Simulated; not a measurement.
## GaP with Hf replacing Ga: gradients before and after relaxing the atoms

Start: a supercell of GaP (zinc blende type, F-43m) built from an entry of the Crystallography Open Database (COD), with all atoms left at the host's positions.

Space group F-43m (No. 216); a = 16.3515 Å.

```csv
site,Wyckoff,site symmetry,x,y,z
Hf,4a,-43m,0.0000,0.0000,0.0000
Ga2,48h,..m,0.1667,0.0000,0.1667
Ga5,16e,.3m,0.3333,0.8333,0.1667
Ga9,16e,.3m,0.6667,0.6667,0.3333
Ga15,24f,2.mm,0.5000,0.6667,0.5000
P28,16e,.3m,0.0833,0.9167,0.0833
P29,24g,2.mm,0.2500,0.9167,0.2500
P33,48h,..m,0.5833,0.7500,0.4167
P41,16e,.3m,0.4167,0.5833,0.4167
P54,4c,-43m,0.7500,0.2500,0.7500
```

One atom of each set is listed; the run and its k-mesh use a cell of 54 atoms with edges of 11.56, 11.56, 11.56 Å.

The numbers come from a DFT calculation (PBE, plane waves and PAW, scalar-relativistic, 420 eV cutoff, Γ-centred 2×2×2 k-points, Fermi–Dirac smearing 0.01 eV, cell charge +1).

The largest force at the start is 1.9 eV/Å. Relaxing the ions at fixed cell moves them by 0.119 Å at most (atom 28, P) and 0.041 Å rms.

```json
{"site": "Hf", "moved (Å)": "0.000", "first shell before": "4 P at 2.36 Å", "first shell after": "4 P at 2.48 Å", "V_zz before (10²¹ V/m²)": "0.00", "η before": "–"}
{"site": "Ga2", "moved (Å)": "0.051", "first shell before": "4 P at 2.36 Å", "first shell after": "4 P at 2.35–2.37 Å", "V_zz before (10²¹ V/m²)": "2.31", "η before": "0.13"}
{"site": "Ga5", "moved (Å)": "0.013", "first shell before": "4 P at 2.36 Å", "first shell after": "4 P at 2.35–2.36 Å", "V_zz before (10²¹ V/m²)": "-0.32", "η before": "0.00"}
{"site": "Ga9", "moved (Å)": "0.004", "first shell before": "4 P at 2.36 Å", "first shell after": "4 P at 2.36 Å", "V_zz before (10²¹ V/m²)": "-0.31", "η before": "0.00"}
{"site": "Ga15", "moved (Å)": "0.007", "first shell before": "4 P at 2.36 Å", "first shell after": "4 P at 2.36 Å", "V_zz before (10²¹ V/m²)": "-0.20", "η before": "0.97"}
{"site": "P28", "moved (Å)": "0.119", "first shell before": "1 Hf at 2.36 Å, 3 Ga at 2.36 Å", "first shell after": "3 Ga at 2.37 Å, 1 Hf at 2.48 Å", "V_zz before (10²¹ V/m²)": "-6.19", "η before": "0.00"}
{"site": "P29", "moved (Å)": "0.009", "first shell before": "4 Ga at 2.36 Å", "first shell after": "4 Ga at 2.35–2.36 Å", "V_zz before (10²¹ V/m²)": "1.06", "η before": "0.33"}
{"site": "P33", "moved (Å)": "0.009", "first shell before": "4 Ga at 2.36 Å", "first shell after": "4 Ga at 2.35–2.36 Å", "V_zz before (10²¹ V/m²)": "-0.45", "η before": "0.39"}
{"site": "P41", "moved (Å)": "0.003", "first shell before": "4 Ga at 2.36 Å", "first shell after": "4 Ga at 2.35–2.36 Å", "V_zz before (10²¹ V/m²)": "0.017", "η before": "0.00"}
```

**Question.** What are V_zz and η after the relaxation?

**Answer.** 

| site | V_zz after | η after | change of V_zz |
| --- | --- | --- | --- |
| Hf | 0.00 | – | 0.00 |
| Ga2 | 2.79 | 0.14 | +0.48 |
| Ga5 | -0.59 | 0.00 | -0.27 |
| Ga9 | -0.21 | 0.00 | +0.10 |
| Ga15 | -0.30 | 0.71 | -0.10 |
| P28 | -5.43 | 0.00 | +0.76 |
| P29 | 0.32 | 0.98 | -0.74 |
| P33 | 0.37 | 0.51 | – |
| P41 | 0.055 | 0.00 | +0.04 |

The largest change of V_zz along a kept axis is on P28, from -6.19 to -5.43. In per cent, |V_zz| changes by +21 on Ga, -70 to -12 on P (all sites that start above 0.5). Where |V_zz| stays above 0.1 and the axes keep their order, η moves most on P29, from 0.33 to 0.98. On Ga2 V_xx and V_yy change places (or their axes turn by over 50°), so the two values of η hide a larger change. On P33 the largest principal value lies along another axis in the second run, so the two V_zz can't be compared directly. Other sites without a gradient aren't listed.

The defect repeats with the cell of 54 atoms, so it feels its images: sites between two images don't show the values beside a lone defect, and zeros or small values of η there can come from the images' arrangement. A uniform background compensates the cell's charge. Without spin–orbit coupling the gradients at and beside Hf can be off by some per cent, at some sites by more.
Before: With a gap of 0.9 eV on this mesh, small gradients can still move by 0.1 × 10²¹ V/m² or more as the k-mesh gets denser. The neighbours have not yet relaxed around the defect (largest force 1.9 eV/Å), and relaxing can change the values around it severalfold.
After: The relaxation keeps the site symmetry -43m of the start, so the impurity can't leave its site; a start off the site could end lower.

Cost: of two timed runs behind this (inputs of 54 atoms), the shorter took 37 s of wall time and the longer 79 s, on 4 threads of Arm Neoverse V2. Launch command: `dft run input.yaml --threads 4 --pin off --max-ram 8192MiB --backend cpu --events-out ev --progress --plain --runs-dir out`. The machines were shared with other jobs. The program was a development build.
